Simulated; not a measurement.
WN2: how the plane-wave cutoff moves the results

The calculation used DFT PBE, scalar-relativistic, plane waves, PAW.

```xyz
6
Lattice="2.9207 -0.0206 -0.0112 -1.4782 2.5538 0.0182 -0.0297 0.0386 7.9978" Properties=species:S:1:pos:R:3 pbc="T T T"
W     0.0030    1.6566    6.0049
W     1.4031    0.8381    2.0598
N    -0.0045    0.0249    7.3080
N     0.0520   -0.0219    0.7381
N     0.0240    0.0146    3.2712
N    -0.0656   -0.0428    4.7224
```

```
Γ-centred k-mesh               : 10×10×4
occupation rule                : Gaussian smearing, 0.02 eV
spin treatment                 : unpolarised
valence charge of the PAW sets : W 14, N 5
```

The atoms stay fixed while the plane-wave cutoff is varied. ΔE is the energy extrapolated to zero smearing, less that of the reference run (600 eV). The cell was strained and its atoms displaced at random, so that forces don't vanish. Spin–orbit coupling is left out. Pressure is positive in compression and holds a correction for the finite cutoff (Pulay stress).

Times are rough; the reference took 43 s on 1 thread of Intel(R) Xeon(R) Processor @ 2.70GHz (shared host), peak memory 0.69 GiB.

Question: Tried: 200, 250, 300, 350, 420, 600 eV. From which plane-wave cutoff on does the energy per atom stay within 100, 10 and 1 meV of the reference?

Answer: 350 for 100 meV, 420 for 10 meV, none but the reference for 1 meV. The reference itself isn't shown to be converged. At 420 eV, where the energy is within 10 meV, force components already agree to within 0.001 eV/Å, where the largest force is 3.298 eV/Å.

```
cutoff (eV)  ΔE (meV/atom) P (GPa) largest change of a force component (eV/Å) gap on mesh (eV) plane waves at Γ  wall time (s)
        200           3327    -2.30                                       2.629             0.663               379             12
        250            855    -9.54                                       1.098             0.895               537             14
        300            198    -8.08                                       0.203             0.961               671             19
        350           41.9    -8.83                                       0.016             0.983               887             23
        420           3.75    -8.89                                       0.001             0.990              1147             38
        600           0.00    -8.90                                       0.000             0.991              1963             43
```